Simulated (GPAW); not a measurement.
# Ti2O in GPAW: the effect of functional

Ti2O:

```xyz
3
Lattice="2.9194 0.0000 0.0000 -1.4597 2.5283 0.0000 0.0000 0.0000 4.7130" Properties=species:S:1:pos:R:3 pbc="T T T"
Ti    0.0000    1.6855    3.3993
Ti    1.4597    0.8428    1.3137
O     0.0000    0.0000    0.0000
```

Alike in all runs:

| Property | Result |
| --- | --- |
| Program | GPAW 26.7.0 |
| Task | band structure |
| Cutoff | 800 eV |
| Basis | pw |
| k mesh | 10 × 10 × 6 |
| Occupations | fermi-dirac, width 0.05 eV |
| Spin | no spin polarisation |

```csv
functional,potentials or basis,pressure (GPa),largest force (eV/Å)
LDA,the program's PAW data sets (release 1.2.1) made for this functional,-1.0,1.39
PBE,GPAW PAW data sets (gpaw-data 1.2.1),?,?
PBEsol,PAW data sets generated in the run's folder for this functional,5.3,1.27
RPBE,the program's PAW data sets (release 1.2.1) made for this functional,17.3,0.94
```

What does the run with functional PBE give?

Pressure 12.5 GPa; largest force 1.06 eV/Å.

Caveats: forces of over 1 eV/Å show positions far from the minimum, so gaps and moduli don't describe the material at rest (some runs).

Wall times with 3 atoms in the input: LDA band structure, 1.8 min; RPBE band structure, 1.8 min; PBE band structure, 1.8 min; PBEsol band structure, 1.8 min. They ran on one thread of Arm Neoverse V2. Each time covers all that its run computed. The hosts were shared with other jobs.
